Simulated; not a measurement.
Input of a run:

The input input.yaml:

```yaml
crystal:
  lattice:
    - [4.1014, 0.0, 0.0]
    - [-2.0507, 3.5519165911, 0.0]
    - [0.0, 0.0, 5.4405]
  atoms:
    - { symbol: Pt, position: [0.0, 0.0, 0.5] }
    - { symbol: Pt, position: [0.0, 0.0, 0.0] }
    - { symbol: Sn, position: [0.6666666667, 0.3333333333, 0.75] }
    - { symbol: Sn, position: [0.3333333333, 0.6666666667, 0.25] }
hamiltonian:
  xc: pbesol
  pseudopotentials: { kind: paw }
kpoints:
  mp_grid: { grid: [8, 8, 5] }
  band_path:
    path:
      - [[0.0, 0.0, 0.0], [0.5, 0.0, 0.0], [0.3333333333, 0.3333333333, 0.0], [0.0, 0.0, 0.0], [0.0, 0.0, 0.5], [0.5, 0.0, 0.5], [0.3333333333, 0.3333333333, 0.5], [0.0, 0.0, 0.5]]
      - [[0.5, 0.0, 0.5], [0.5, 0.0, 0.0]]
      - [[0.3333333333, 0.3333333333, 0.0], [0.3333333333, 0.3333333333, 0.5]]
    npoints: 14
scf:
  occupations: { method: fermi_dirac, width: 0.05 }
  n_extra_bands: 10
output:
  forces: true
  stress: true
  eigenvalues: true
  fatbands: false
```

Potentials or basis: built-in PAW.

Command:

```sh
$ dft run input.yaml --threads 2 --pin off --max-ram 5632MiB --backend cpu --events-out ev --progress --plain --runs-dir out
```

Problem. Predict the band gap on the k mesh.

Solution. None (metal or under the smearing width).

Problem. What does it give for the pressure?

Solution. 1.6 GPa.

Stress tensor (GPa, compression positive):
```
1.87 0.00 0.00
0.00 1.87 0.00
0.00 0.00 0.98
```

Caveat: spin-orbit coupling is left out, which moves the levels of the heavy elements; the PAW data sets come from PBE, with cores solved anew for the run's functional, which leaves a small shift of forces and pressure.
